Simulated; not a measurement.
## Mixing Gd and Y in the structure of CsGdCdTe3

Computed with a plane-wave PAW code (scalar-relativistic, PAW set soft_2): PBE, collinear spin where a start has a moment, 420 eV cutoff, k-mesh 2×2×2.

End member CsGdCdTe3, relaxed:

```cif
data_structure
_symmetry_space_group_name_H-M 'Cmcm'
_symmetry_Int_Tables_number 63
_cell_length_a 4.5877
_cell_length_b 17.3545
_cell_length_c 11.9658
_cell_angle_alpha 90.000
_cell_angle_beta 90.000
_cell_angle_gamma 90.000
_cell_volume 952.69
loop_
_atom_site_label
_atom_site_type_symbol
_atom_site_symmetry_multiplicity
_atom_site_Wyckoff_symbol
_atom_site_fract_x
_atom_site_fract_y
_atom_site_fract_z
_atom_site_occupancy
Cs1 Cs 4 c 0.50000 0.25072 0.75000 1
Gd1 Gd 4 a 0.00000 0.00000 0.00000 1
Cd1 Cd 4 c 0.00000 0.46389 0.75000 1
Te1 Te 8 f 0.00000 0.37969 0.95124 1
Te2 Te 4 c 0.00000 0.06546 0.75000 1
```

The end members, relaxed in this structure: Gd: 39.70 Å³ an atom, gap 0.72 eV; Y: 39.10 Å³ an atom, gap 1.57 eV. The 6 Gd sites of a small cell are then shared in one or more ways, and cell and atoms relax.

Task: What does mixing cost, and does the volume follow the mean of the end members?

Result: 

| sites taken | mixing energy (meV a mixed site) | volume (Å³ an atom) | volume over the mean of the ends (%) | gap (eV) | gap over the mean of the ends (eV) | moment (μB) |
| --- | --- | --- | --- | --- | --- | --- |
| 5 Gd, 1 Y | -0.6 | 39.68 | 0.2 | 0.73 | -0.13 | 35.0 |

Mixing costs or gains less than 10 meV a site, which is within the noise of k mesh and relaxation, so the sign isn't settled. Ideal mixing entropy is worth up to 18 meV a site at 300 K and 60 meV at 1000 K, so the crystal should mix when hot.

One relaxed mixed cell (Cs6Gd5YCd6Te18):

```
mixed
1.0
    -6.8697   -8.6942   -0.0004
    -6.8740    8.6976   -0.0004
    -0.0007    0.0000  -11.9524
Cs Gd Y Cd Te
6 5 1 6 18
Direct
  0.2500 0.7521 0.2499
  0.9165 0.4176 0.2502
  0.5825 0.0852 0.2497
  0.7510 0.2496 0.7512
  0.4176 0.9162 0.7508
  0.0842 0.5823 0.7502
  0.0005 0.0007 0.0003
  0.6662 0.6661 0.0000
  0.0001 0.0001 0.5003
  0.6666 0.6671 0.5000
  0.3336 0.3333 0.5002
  0.3335 0.3335 0.0001
  0.5363 0.4643 0.2502
  0.2020 0.1317 0.2507
  0.8694 0.7978 0.2503
  0.4640 0.5355 0.7500
  0.1310 0.2026 0.7505
  0.7974 0.8695 0.7500
  0.6182 0.3792 0.0486
  0.2876 0.0491 0.0493
  0.9535 0.7135 0.0492
  0.3797 0.6200 0.5488
  0.0471 0.2870 0.5494
  0.7129 0.9537 0.5490
  0.3792 0.6179 0.9516
  0.0488 0.2879 0.9521
  0.7132 0.9533 0.9514
  0.6205 0.3801 0.4513
  0.2869 0.0468 0.4516
  0.9535 0.7134 0.4513
  0.9342 0.0658 0.2504
  0.6015 0.7323 0.2499
  0.2685 0.3994 0.2491
  0.0657 0.9346 0.7505
  0.7320 0.6016 0.7501
  0.3989 0.2677 0.7515
```

Caveats: Gd without a U keeps its half-filled shell, but its 4f levels lie too near the Fermi level; open f or d shells may hold a state above the lowest; a small cell repeats its arrangement periodically, so this isn't a truly random crystal; the end members kept the symmetry of the structure while the mixed cells were free to distort, which can lower these; an end member made by putting another element on the site need not exist, and other phases weren't compared; gaps are taken on the k mesh.

Replacing one Gd by Y barely changes the energy, and the volume stays within 0.2 % of the mean of the end members. This fits an isovalent exchange: both ions are trivalent and close in size, with similar, largely ionic bonding to Te, so the substitution brings little strain or charge disturbance.

The gap behaves differently. At 0.73 eV it stays almost at the Gd end member's value instead of moving towards that of the Y compound. This suggests that Gd-derived states still set a band edge, either empty 4f levels placed too low by the functional or 5d states split by exchange with the 4f spins. The shortfall of 0.13 eV against the mean is therefore weak evidence for ordinary alloy bowing, and the large gap difference between such similar end members is probably exaggerated.

The moment of 35.0 μB matches half-filled 4f shells aligned in parallel on the five Gd ions, with Y non-magnetic, but it doesn't establish ferromagnetic order as the ground state. One Gd-rich composition also can't show whether near-ideal mixing extends to Y-rich crystals.

Wall-clock times, where recorded: PBE single point (2 runs, 36 atoms), 32 s to 3.3 min each; PBE cell relaxation (3 runs, 12 to 36 atoms), 63 s to 14 min each. They ran on 8 threads of Arm Neoverse V2. Launch command: `dft run input.yaml --threads 8 --pin off --max-ram 14336MiB --backend cpu --events-out ev --progress --plain --runs-dir out`. This isn't a like-for-like benchmark. The hosts were shared with other jobs. The program was a development build.
